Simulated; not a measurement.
## A run on InGa3N4 that went wrong

Intended: InGa3N4, PBE, plane waves and PAW. The input:

```yaml
crystal:
  lattice:
    - [3.3056061984, 0.0, 0.0]
    - [-1.6528030992, 2.8627389427, 0.0]
    - [0.0, 0.0, 10.825164]
  atoms:
    - { symbol: In, position: [0.0, 0.0, 0.998534] }
    - { symbol: Ga, position: [0.6666666667, 0.3333333333, 0.259491] }
    - { symbol: Ga, position: [0.6666666667, 0.3333333333, 0.738009] }
    - { symbol: Ga, position: [0.0, 0.0, 0.498224] }
    - { symbol: "N", position: [0.6666666667, 0.3333333333, 0.079963] }
    - { symbol: "N", position: [0.6666666667, 0.3333333333, 0.555965] }
    - { symbol: "N", position: [0.0, 0.0, 0.316436] }
    - { symbol: "N", position: [0.0, 0.0, 0.795179] }
basis:
  ecutwfc: 420
kpoints:
  mp_grid: { grid: [12, 12, 4] }
hamiltonian:
  xc: pbe
scf:
  occupations: { method: gaussian, width: 0.02 }
  max_iter: 3
output:
  forces: true
  stress: true
  eigenvalues: true
```

Command:

```bash
dft run input.yaml --threads 2 --pin off --max-ram 5120MiB --backend cpu --events-out ev --progress --plain --runs-dir out
```

From the log (HF is the Harris–Foulkes energy, dr2 the density residual in eV):

```text
Pseudopotential: In, paw, valence charge 13, recommended cutoff 420 eV (normal)
Pseudopotential: Ga, paw, valence charge 13, recommended cutoff 420 eV (normal)
Pseudopotential: N, paw, valence charge 5, recommended cutoff 420 eV (normal)
Crystal: 8 atoms, lattice volume = 102.439 Å³
Basis set: ecut = 420 eV, 2041 PW (Γ), exchange–correlation on 48×48×150 points (8 copies of the dense FFT grid, shifted against one another)
Bands: 44, of which v1, the nominal top of the filled ones, is band 36 counted from 1 (35 counted from 0)
Symmetry: 6 space group operations
Space group: P3m1 (ITA 156), of the structure as read, at distance tolerance 4.7e-5 Å
k-points: 69 of 576 (time reversal used)
Initial density: superposition of atomic densities, corrected by the library's trained network
SCF iter   1: HF=-18484.916915 eV  Δρ=2.23e-3  dr2=8.18e-3
SCF iter   2: HF=-18484.915923 eV  Δρ=8.84e-4  dr2=8.00e-4
SCF iter   3: HF=-18484.916005 eV  Δρ=4.35e-4  dr2=2.71e-4
Error: did not converge after 3 iterations: dr2 = 2.71e-4 (threshold 1.00e-7), under the density mixer `msr1`, which `scf.mixing.algorithm: auto` chose by the deck's other keys (type `scf.mixing.algorithm: msr1` to keep it); raise `scf.max_iter`, which need not help a stalled SCF …
```

Task: What is the cause?
A. Two atoms' positions swapped
B. No spin polarisation on a magnet
C. Too few SCF iterations allowed
D. A cutoff meant in rydberg typed as eV
E. A Hubbard U on a species that isn't in the cell

Result: C. The limit came before the density residual met its threshold. The cure is a higher or no limit.

Fix:

```diff
 scf:
-  max_iter: 3
```

With the mended input the run converges and gives a largest force of 0.061 eV/Å, a pressure of -0.12 GPa.

The mended run took 31 s on 2 threads of Intel(R) Xeon(R) Processor @ 2.50GHz (Skylake/Cascade Lake) (shared host), peak memory 0.55 GiB.